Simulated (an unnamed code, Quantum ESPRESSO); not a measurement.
This is a calculation of MgSe for the unnamed code.

input.yaml

```yaml
crystal:
  lattice:
    - [0.0, 2.7255, 2.7255]
    - [2.7255, 0.0, 2.7255]
    - [2.7255, 2.7255, 0.0]
  atoms:
    - { symbol: Se, position: [0.5, 0.5, 0.5] }
    - { symbol: Mg, position: [0.0, 0.0, 0.0] }
kpoints:
  mp_grid: { grid: [6, 6, 6] }
scf:
  occupations: { method: fermi_dirac, width: 0.05 }
hamiltonian:
  xc: pbe
  pseudopotentials: { kind: all_electron, datasets: crystal }
output:
  forces: true
  stress: true
  eigenvalues: true
```

Potentials or basis: all-electron PAW datasets made for the crystal.

The run is started by

```console
$ dft run input.yaml --threads 1 --pin off --max-ram 3072MiB --backend cpu --events-out ev --progress --plain --runs-dir out
```

Q: Set up the same calculation for Quantum ESPRESSO 7.5. Potentials or basis there: SG15 PBE 1.2, cutoff 952 eV.

A: As run (cutoffs and basis follow the program's own potentials, and thresholds, step limits or extra output files can differ):

Contents of pw.in:

```
&CONTROL
  calculation = 'scf'
  prefix = 'pwscf'
  outdir = './tmp'
  pseudo_dir = './pseudo'
  tprnfor = .true.
  tstress = .true.
  disk_io = 'nowf'
/
&SYSTEM
  ibrav = 0
  nat = 2
  ntyp = 2
  ecutwfc = 70
  nbnd = 14
  occupations = 'smearing'
  smearing = 'fd'
  degauss = 0.00367493
/
&ELECTRONS
  conv_thr = 4d-10
  electron_maxstep = 120
  mixing_beta = 0.5
/
ATOMIC_SPECIES
Se    78.9710 Se_ONCV_PBE-1.2.upf
Mg    24.3050 Mg_ONCV_PBE-1.2.upf
CELL_PARAMETERS angstrom
   0.0000000000    2.7255000000    2.7255000000
   2.7255000000    0.0000000000    2.7255000000
   2.7255000000    2.7255000000    0.0000000000
ATOMIC_POSITIONS crystal
Se     0.5000000000    0.5000000000    0.5000000000
Mg     0.0000000000    0.0000000000    0.0000000000
K_POINTS automatic
6 6 6 0 0 0
```

Potentials or basis: SG15 PBE 1.2.

Command:

```sh
$ OMP_NUM_THREADS=1 mpirun -n 4 pw.x -nk 4 -in pw.in > pw.out
```

Both were run:

|  | unnamed code | Quantum ESPRESSO |
| --- | --- | --- |
| Pressure | 2.1 GPa | 1.9 GPa |

The unnamed code's pressure holds a Pulay term of +0.00 GPa for its cutoff of 160 eV, which the other run lacks.

The potentials hold 8 and 16 valence electrons a cell.

Where the unnamed code's input types no cutoff or centring, it takes its own default and a Γ-centred mesh.

Pressure is positive in compression.

Time and hardware: one of the runs behind this, the PBE single point (2 atoms in its input), took 2.7 s on one thread of AMD EPYC 7R43 (Zen 3), with a peak memory of 0.39 GiB. The host was shared with other jobs. The unnamed code was a development build.
